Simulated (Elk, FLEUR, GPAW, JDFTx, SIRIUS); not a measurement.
# Equation of state of BP under PBEsol

It takes space group F-43m (No. 216, cubic). Conventional cell: a = 4.538 Å, b = 4.538 Å, c = 4.538 Å, α = 90.00°, β = 90.00°, γ = 90.00°. P (site symmetry -43m) is surrounded by 4 B at 1.97 Å. Around B (site symmetry -43m) lie 4 P at 1.97 Å.

The cell was scaled at fixed shape and fractions and run with SIRIUS, PseudoDojo 0.4.1 PBEsol standard (scalar relativistic), cutoff 1054 eV; PBEsol, k mesh 10 × 10 × 10 on the cell of 2 atoms, fermi-dirac occupations of 0.05 eV, no spin polarisation, no spin-orbit coupling. Energies are those that the program minimises, any entropy of the smearing included.

| V (Å³/atom) | energy over the lowest row (meV/atom) |
| --- | --- |
| 10.9807 | 15.49 |
| 11.2144 | 4.88 |
| 11.4480 | 0.00 |
| 11.6816 | 0.31 |
| 11.9153 | ? |
| 12.1489 | 14.66 |
| 12.3825 | 27.87 |

Problem. Fit the third-order Birch-Murnaghan form, give V0, B0 and B′, and predict the energy left open.

Solution. With y = (V0/V)^(2/3), E = E0 + (9 V0 B0/16) [(y - 1)³ B′ + (y - 1)² (6 - 4y)]. Least squares through the rows shown give V0 = 11.5492 Å³/atom, E0 = -0.47 meV, B0 = 168.8 GPa (1 eV/Å³ = 160.218 GPa) and B′ = 3.76, with a largest miss of 0.01 meV. At V = 11.9153 the form with these constants gives 5.35 meV; the run gave 5.35 meV an atom. Other set-ups at this level, from all their volumes (Å³/atom, GPa): Elk, all-electron APW+lo, large basis: V0 11.544, B0 169.4; FLEUR, all-electron, FLAPW: V0 11.541, B0 169.4; GPAW, PAW data sets generated for this functional: V0 11.570, B0 169.7; JDFTx, PseudoDojo-SR-PBEsol-0.4.1-standard: V0 11.549, B0 168.8. Measured volume: 11.68 Å³/atom at 297 K (a printed reference work), so the fit lies -1.1 % from it. The runs are for a static lattice.

Wall time of the runs with 2 atoms in the input, where recorded: PBEsol equation of state in GPAW, 1.7 min on one thread of Arm Neoverse V1. The times give a sense of scale. The hosts were shared, so the times are rough.
